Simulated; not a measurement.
# Ge2Pt: vacancy-rich cells

Aim: for Ge2Pt, take atoms out of a supercell and find what the vacancies cost and do.

Program: an electronic-structure code. Level of theory: DFT PBE, scalar-relativistic, plane waves, PAW. These are calculated values, not measurements.

1 further run of the same task is left out (set aside as unsound or not needed). Runs told in other sessions of the task aren't counted.

## Step 1: The system as given

The structure is orthorhombic, space group Pnnm (No. 58). The conventional cell has a = 5.825 Å, b = 6.273 Å, c = 2.998 Å, α = 90.00°, β = 90.00°, γ = 90.00°. Around Ge (site symmetry m) lie 3 Pt at 2.54 to 2.57 Å and 1 Ge at 2.54 Å. Around Pt (site symmetry 2/m) lie 6 Ge at 2.54 to 2.57 Å.

As a file:

```xyz
6
Lattice="5.8249 0.0000 0.0000 0.0000 6.2729 0.0000 0.0000 0.0000 2.9981" Properties=species:S:1:pos:R:3 pbc="T T T"
Ge    0.9861    3.9373    0.0000
Ge    4.8388    2.3357    0.0000
Ge    1.9264    0.8008    1.4990
Ge    3.8985    5.4721    1.4990
Pt    0.0000    0.0000    0.0000
Pt    2.9125    3.1365    1.4990
```

This cell was relaxed beforehand with the same method: volume 18.26 Å³/atom, gap on the mesh none (metal).

Reference energy of this cell: -42228.0061 eV (6 atoms, 6×6×12 mesh, zero smearing).

## Step 2: Cell: 1 of 16 Ge atoms taken out at random

From a supercell with 16 Ge sites, 1 are emptied at random; the cell stays neutral and all atoms are shaken by 0.02 Å.

The cell holds 15 Ge, 8 Pt: a = 8.360 Å, b = 8.360 Å, c = 8.560 Å, α = 118.30°, β = 118.30°, γ = 91.66°.

## Step 3: Relaxation without symmetry, coarse mesh

A cheap relaxation: coarse mesh, no symmetry, loose thresholds.

input.yaml

```yaml
crystal:
  lattice:
    - [5.8249051327, 0.0, -5.9961815794]
    - [5.8249051327, 0.0, 5.9961815794]
    - [-5.8249051327, -6.2729438678, 0.0]
  atoms:
    - { symbol: Ge, position: [0.7712063621, 0.77116558, 0.3726799341] }
    - { symbol: Ge, position: [0.5181305157, 0.0174992023, 0.3654665246] }
    - { symbol: Ge, position: [0.2704729815, 0.2677236183, 0.3693163732] }
    - { symbol: Ge, position: [0.021143145, 0.5248867679, 0.3712098123] }
    - { symbol: Ge, position: [0.9800277578, 0.4790806525, 0.6308672568] }
    - { symbol: Ge, position: [0.720043517, 0.7321567245, 0.6274545003] }
    - { symbol: Ge, position: [0.4806488768, 0.9798275317, 0.625683121] }
    - { symbol: Ge, position: [0.2287159482, 0.2276754215, 0.6262863456] }
    - { symbol: Ge, position: [0.9797217364, 0.2273955995, 0.8732005193] }
    - { symbol: Ge, position: [0.7324760046, 0.4780539154, 0.877316666] }
    - { symbol: Ge, position: [0.4776561845, 0.722502634, 0.8746460175] }
    - { symbol: Ge, position: [0.2272821867, 0.9767108511, 0.8720189832] }
    - { symbol: Ge, position: [0.7762857314, 0.0233457318, 0.1327778472] }
    - { symbol: Ge, position: [0.2747836044, 0.5266966369, 0.1335456313] }
    - { symbol: Ge, position: [0.0266760767, 0.7731589399, 0.127474634] }
    - { symbol: Pt, position: [0.9959635201, 0.0017173829, 0.9957358881] }
    - { symbol: Pt, position: [0.7436939556, 0.247857808, 0.9975633533] }
    - { symbol: Pt, position: [0.4970950206, 0.4953060424, 0.9962695197] }
    - { symbol: Pt, position: [0.2532034097, 0.7529071608, 0.0055452903] }
    - { symbol: Pt, position: [0.8731610897, 0.1220360308, 0.5009400579] }
    - { symbol: Pt, position: [0.6231582217, 0.3713588444, 0.4982225895] }
    - { symbol: Pt, position: [0.3777942928, 0.6272827695, 0.5027387173] }
    - { symbol: Pt, position: [0.1259887793, 0.8809435137, 0.5059397546] }
  symmetry: { detect: false }
basis:
  ecutwfc: 420
kpoints:
  mp_grid: { grid: [2, 2, 2], shift: [0.5, 0.5, 0.5] }
hamiltonian:
  xc: pbe
scf:
  occupations: { method: gaussian, width: 0.1 }
  lower_state_search: "off"
output:
  forces: true
  stress: true
  eigenvalues: true
relax:
  adjacent_minimum: "off"
  f_tol: 0.04
  max_steps: 50
  cell: { stress_tol: 0.3 }
```

Command:

```console
dft run input.yaml --threads 4 --pin off --max-ram 9216MiB --backend cpu --events-out ev --progress --plain --runs-dir out
```

The program printed (excerpt; [...] marks lines left out):

```text
Warning: RAYON_NUM_THREADS=4 ignored (pool sized by the plan → 4); use --threads N
[...]
Pseudopotentials: kind: paw
Pseudopotential: Ge, paw, valence charge 14, recommended cutoff 420 eV (normal), Ge.paw
Pseudopotential: Pt, paw, valence charge 18, recommended cutoff 420 eV (normal), Pt.paw
Functional definition: PBE
[...]
Crystal: 23 atoms, lattice volume = 438.193 Å³
Basis set: ecut = 420 eV, 8551 PW (Γ), exchange–correlation on 120×120×120 points (8 copies of the dense FFT grid, shifted against one another)
Bands: 213, of which v1, the nominal top of the filled ones, is band 177 counted from 1 (176 counted from 0)
Symmetry: 1 space group operations
k-points: 4 of 8 (time reversal used)
[...]
SCF iter   1: F=—  HF=-164615.123606 eV  |F-HF|=—  |Δ(HF+E_count)|=         —  Δρ=5.06e-3  dr2=2.08e-1  ethr=1.77e-3  ⟨swp⟩=5.0  Hψ=2691  notcnv=0  defer=60
[...]
relax step   1: F+E_penalty+E_count = -164615.09887113 eV  Δ(F+E_penalty+E_count) = +0.000e0 eV  max|allowed force component| = 6.351e-1 eV/Å  Δτ_max = 0.0000 Å  P = -0.885 GPa  Ω = 438.193 Å³  (8 SCF iters, dr2 threshold 1.00e-7 eV, accepted)
[...]
relax step   3: F+E_penalty+E_count = -164615.46892637 eV  Δ(F+E_penalty+E_count) = -1.167e-2 eV  max|allowed force component| = 2.621e-1 eV/Å  Δτ_max = 0.2000 Å  P = +0.180 GPa  Ω = 435.127 Å³  energy of the carried Pulay correction = +9.126e-4 eV  (7 SCF iters, dr2 threshold 2.30e-6 eV, accepted)
[...]
relax step   9: F+E_penalty+E_count = -164615.59817488 eV  Δ(F+E_penalty+E_count) = -6.519e-3 eV  max|allowed force component| = 3.200e-2 eV/Å  Δτ_max = 0.0226 Å  P = -0.106 GPa  Ω = 442.659 Å³  energy of the carried Pulay correction = -1.318e-3 eV  (9 SCF iters, accepted)
[...]
relax step  10: F+E_penalty+E_count = -164615.59938246 eV  Δ(F+E_penalty+E_count) = -1.208e-3 eV  max|allowed force component| = 3.179e-2 eV/Å  Δτ_max = 0.0000 Å  P = -0.104 GPa  Ω = 442.659 Å³  stress off target by 1.83e-1 GPa  SCF on the basis re-selected at this cell (its energy is not [...]
SCF converged after 7 iterations
Free energy (F): -164615.599382 eV
[...]
E sigma→0 (E₀):  -164615.588062 eV
Entropy (-TS):   -0.022641 eV (-0.984 meV/atom)
Fermi energy:    12.896641 eV
[...]
--- Forces (eV/Å), atoms counted from 1 ---
  atom   1  Ge    -0.00244132    -0.01865919     0.00947332
  atom   2  Ge    -0.00792023    -0.00612725    -0.00485522
  atom   3  Ge    -0.00750316    -0.00284281    -0.00754993
  atom   4  Ge    -0.01415291    -0.00305521     0.00246394
  atom   5  Ge    -0.00963057     0.00363990    -0.01164474
  atom   6  Ge    -0.00419337    -0.00255935    -0.00267996
  atom   7  Ge     0.00972749     0.00784251    -0.00380854
  atom   8  Ge    -0.00484273     0.01722944     0.01769504
[...]
--- Stress (GPa, compression-positive) ---
       -0.109800       0.033775      -0.006331
        0.033775      -0.018680      -0.006423
       -0.006331      -0.006423      -0.182432
  P = ⅓ Tr σ = -0.1036 GPa (-1.036 kbar)
--- Band table (eV) ---
```

## Step 4: More of the same log: 1 of 16 Ge atoms taken out at random

The log, continued (excerpt; [...] marks lines left out):

```text
[...]
--- Relaxed structure (9 steps of the walk, 7 accepted, 1 SCFs on fresh bases) ---
  F+E_penalty+E_count = -164615.59938246 eV   max|allowed force component| = 3.179e-2 eV/Å   (the final SCF, on the basis selected at the relaxed cell)
  cell:  # Å, volume = 442.6587 Å³
    - [5.83646662307169, -0.01707264212204397, -6.194172652466025]
    - [5.836420841523358, -0.01538716017024834, 6.194128178633416]
    - [-5.818965463287068, -6.106039199945728, -0.0008594019678585383]
  atoms:
    - { symbol: Ge, position: [0.7732093521901784, 0.7775562102013913, 0.3696594293493946] }
    - { symbol: Ge, position: [0.5242877231087082, 0.03071337716176184, 0.38334715088656224] }
    - { symbol: Ge, position: [0.2807265313376268, 0.2742495153878187, 0.3830509919799625] }
    - { symbol: Ge, position: [0.027924818857538697, 0.523829283722, 0.36989625725520453] }
[...]
    - { symbol: Ge, position: [0.760173763281589, 0.04014702168477774, 0.120444198866436] }
    - { symbol: Ge, position: [0.29043171167757126, 0.5103011853659123, 0.12065686408533786] }
    - { symbol: Ge, position: [0.035367257598619584, 0.7854371752663352, 0.12923203832719055] }
    - { symbol: Pt, position: [0.9911670817678794, 0.009207529978354723, 1.001746633526415] }
    - { symbol: Pt, position: [0.7502756165129952, 0.25778119512263054, 0.9946577921648985] }
    - { symbol: Pt, position: [0.5077148208497662, 0.5005520400030352, 0.9946955119310729] }
    - { symbol: Pt, position: [0.2593273136161214, 0.7413996831263385, 0.0017361455101025669] }
    - { symbol: Pt, position: [0.8682225629400886, 0.1302441866324277, 0.49999529391574365] }
    - { symbol: Pt, position: [0.6277082642699142, 0.37727369029088265, 0.5107150220925123] }
    - { symbol: Pt, position: [0.38021550869486315, 0.6179108647805212, 0.49979772387544047] }
    - { symbol: Pt, position: [0.12542255920696987, 0.8764211515424031, 0.5020864659520384] }
```

Wall time 2.9 min (4 threads of Arm Neoverse V2, shared host); peak memory 2 GiB.

Relaxation path:

```tsv
step	energy from step 1 (eV/cell)	largest force component (eV/Å)	pressure (GPa)	volume (Å³)
1	0.0000	0.6351	-0.89	438.19
2	-0.3584	0.3081	0.61	434.62
3	-0.3701	0.2621	0.18	435.13
4	-0.4326	0.1034	-0.25	438.64
5	-0.4587	0.1141	0.02	439.58
6x	-0.4510	0.2308	0.19	443.29
7	-0.4928	0.0709	0.09	441.24
8x	-0.4887	0.0778	0.18	440.62
9	-0.4993	0.0320	-0.11	442.66
10	-0.5005	0.0318	-0.10	442.66
```

Step 1 is the start. Step 10 repeats the geometry before on a plane-wave basis chosen anew for that cell, so the energy can jump there without any move; the table keeps such jumps. 2 steps were tried and not accepted (6, 8; marked x where the table lists them).

| input's cell | before | after | change |
| --- | --- | --- | --- |
| a (Å) | 8.360 | 8.511 | +1.8 % |
| b (Å) | 8.360 | 8.511 | +1.8 % |
| c (Å) | 8.560 | 8.435 | -1.5 % |
| α (°) | 118.30 | 118.16 | -0.15° |
| β (°) | 118.30 | 118.14 | -0.17° |
| γ (°) | 91.66 | 93.41 | +1.75° |
| volume (Å³/atom) | 19.05 | 19.25 | +1.0 % |

The atom that moved most is Ge12, by 0.38 Å, apart from the change of the cell.

(Continued in part 2 of 2.)
